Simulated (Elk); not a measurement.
## BAs in Elk: the effect of functional

The system is BAs.

```xyz
2
Lattice="0.0000 2.3885 2.3885 2.3885 0.0000 2.3885 2.3885 2.3885 0.0000" Properties=species:S:1:pos:R:3 pbc="T T T"
As    3.5827    3.5827    3.5827
B     0.0000    0.0000    0.0000
```

Alike in all runs:

```yaml
Program: Elk 11.2.3 (patched build)
Task: band structure
Potentials_or_basis: APW+lo
rgkmax: 8
k_mesh: 10 × 10 × 10
Occupations: fermi-dirac, width 0.05 eV
Spin: no spin polarisation
```

Problem. One run gave: gap on the mesh 1.75 eV. Which functional did it use?
A. PBEsol
B. LDA
C. TB-mBJ

Solution. C.

```csv
functional,gap on the mesh (eV)
LDA,1.13
PBEsol,1.09
TB-mBJ,1.75
```

Caveats: some core charge leaks from the spheres; this is a model potential without an energy functional, so only levels have meaning (some runs).

Wall-clock times with 2 atoms in the input: PBEsol band structure, 31 s; LDA band structure, 33 s; TB-mBJ band structure, 93 s. They ran on 2 threads of Arm Neoverse V2. Each time covers all that its run computed. The hosts were shared, so the times are rough.
